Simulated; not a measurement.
# Equation of state of Cu2Se

Space group F-43m (No. 216). a = 5.840 Å, b = 5.840 Å, c = 5.840 Å, α = 90.00°, β = 90.00°, γ = 90.00°
| atom | site | symmetry | x | y | z |
| --- | --- | --- | --- | --- | --- |
| Cu | 4c | -43m | 0.2500 | 0.2500 | 0.2500 |
| Cu | 4b | -43m | 0.5000 | 0.0000 | 0.0000 |
| Se | 4a | -43m | 0.0000 | 0.0000 | 0.0000 |

The runs use the primitive cell with vectors (0.000, 2.920, 2.920), (2.920, 0.000, 2.920), (2.920, 2.920, 0.000) Å, to which the k mesh refers.

It takes space group F-43m (No. 216, cubic). Conventional cell: a = 5.840 Å, b = 5.840 Å, c = 5.840 Å, α = 90.00°, β = 90.00°, γ = 90.00°. Around Cu (site symmetry -43m) lie 4 Cu at 2.53 Å and 4 Se at 2.53 Å. Around Cu (site symmetry -43m) lie 4 Cu at 2.53 Å. Se (site symmetry -43m) is surrounded by 4 Cu at 2.53 Å.

The cell comes from COD entry 9008064, which wasn't checked; take it as a given geometry. It is an old determination, and later ones may differ.

Levels of theory: DFT, LDA, all-electron LAPW, scalar-relativistic; DFT, LDA, PAW with the program's default frozen-core files, scalar-relativistic.

For LAPW: a Γ-centred 12×12×12 k mesh, Fermi–Dirac smearing of 0.05 eV, basis error target 0.5 meV/atom, no spin polarisation. PAW takes a cutoff of 420 eV at this cell (files made with PBE, cores remade for this functional). The runs share mesh, smearing and spin set-up. Plane-wave (PAW) pressures include the program's estimate of the Pulay term.

The cell above is scaled evenly, with fractional coordinates and shape held.

| V/V(cell) | V (Å³/atom) | P, LAPW (GPa) | P, PAW (GPa) | free energy over the lowest listed, PAW (meV/atom) |
| --- | --- | --- | --- | --- |
| 0.9600 | 15.934 | -7.07 | -7.06 | 0.0 |
| 0.9900 | 16.432 | -9.39 | -9.38 | 25.7 |
| 1.0000 | 16.598 | -10.07 | -10.06 | 35.8 |
| 1.0200 | 16.930 | -11.29 | -11.29 | 57.9 |
| 1.0600 | 17.594 | -13.29 | -13.28 | 109.0 |

Run times: 10 timed runs behind this (inputs of 3 atoms) took 15 s to 2.4 min of wall time each (median 77 s), on one thread of Arm Neoverse V1 or Arm Neoverse V2. Launch command: `dft run input.yaml --threads 1 --pin off --max-ram 4096MiB --backend cpu --events-out ev --progress --plain --runs-dir out`. The hosts were shared, and the program was a development build.
